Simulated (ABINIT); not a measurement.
Crystal: GeSe.

```
CELL_PARAMETERS angstrom
0.00000 2.80845 2.80845
2.80845 0.00000 2.80845
2.80845 2.80845 0.00000
ATOMIC_POSITIONS crystal
Se 0.50000 0.50000 0.50000
Ge 0.00000 0.00000 0.00000
```

Measurements of this composition are mostly on another form, of space group No. 62.

Base run:

```yaml
Program: ABINIT 10.8.3 (patched build)
Functional: LDA
Potentials_or_basis: JTH PAW PBE v2.0
Cutoff: 707 eV
k_mesh: 8 × 8 × 8
Occupations: fermi-dirac, width 0.05 eV
Spin: no spin polarisation
```

Its results: band gap on the k mesh 0.18 eV, direct.

Problem. After a change of settings the same cell gave: band gap on the k mesh 0.02 eV, direct. Which change was it?
A. functional from LDA to TB-mBJ
B. functional from LDA to AM05
C. functional from LDA to PBEsol

Solution. A.

Caveats: the mesh misses the band edges, which the band path finds closer together (some runs); the constant c of TB-mBJ comes from the pseudo density here, which moves gaps by up to 0.3 eV between sets of potentials (some runs).

Time and hardware: 7 timed runs behind this (inputs of 2 atoms) took 81 s to 6.9 min of wall time each (median 87 s), on one thread of Intel Xeon 6975P-C (Granite Rapids). The hosts were shared with other jobs, which can slow a run.
